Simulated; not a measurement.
How much do the gradients of KH4O2F depend on the method?

Cell: a Materials Project structure (computed, not necessarily an observed phase), taken as it stands.

```cif
data_KH4O2F
_symmetry_space_group_name_H-M 'Pmc2_1'
_symmetry_Int_Tables_number 26
_cell_length_a 4.1265
_cell_length_b 5.1936
_cell_length_c 8.8560
_cell_angle_alpha 90.000
_cell_angle_beta 90.000
_cell_angle_gamma 90.000
loop_
_atom_site_label
_atom_site_type_symbol
_atom_site_symmetry_multiplicity
_atom_site_Wyckoff_symbol
_atom_site_fract_x
_atom_site_fract_y
_atom_site_fract_z
K K 2 b 0.5000 0.6083 0.5000
H3 H 4 c 0.3101 0.9008 0.1801
H5 H 2 a 0.0000 0.2259 0.2918
H6 H 2 a 0.0000 0.1393 0.4627
O11 O 2 b 0.5000 0.7971 0.2115
O12 O 2 a 0.0000 0.2921 0.3963
F F 2 a 0.0000 0.0924 0.1109
```

One atom of each set is listed.

First run. Computed with an electronic-structure code: DFT, PBE, plane waves and PAW, scalar-relativistic, 420 eV cutoff, Γ-centred 6×5×3 k-points, Fermi–Dirac smearing 0.02 eV.

```csv
site,V_zz (10²¹ V/m²),η
K,0.40,0.66
H3,3.25,0.13
H5,3.37,0.12
H6,3.37,0.12
O11,-13.27,0.84
O12,-13.55,0.85
F,1.22,0.13
```

Second run. The same atoms and settings, except that the gradients are read without the response of the frozen cores to their surroundings (frozen_core: stored), which the first run includes.

Task: What does the second run give?

Result: 

```csv
site,V_zz,η,change of V_zz
K,0.39,0.67,-0.01
H3,3.25,0.13,0.00
H5,3.37,0.12,0.00
H6,3.37,0.12,0.00
O11,-13.63,0.84,-0.36
O12,-13.91,0.85,-0.36
F,1.25,0.13,+0.03
```

The largest change of V_zz is on O12, from -13.55 to -13.91. In per cent, |V_zz| changes by 0 on H, +3 on O, +2 on F (all sites that start above 0.5).

The lattice is static: at room temperature water may turn and average the couplings of its hydrogen.

Timing: of two timed runs behind this (inputs of 16 atoms), the shorter took 8.4 s of wall time and the longer 9.4 s, on one thread of AMD EPYC 9R45 (Zen 5). Launch command: `dft run input.yaml --threads 1 --pin off --max-ram 2560MiB --backend cpu --events-out ev --progress --plain --runs-dir out`. The hosts were shared with other jobs. The program was a development build.
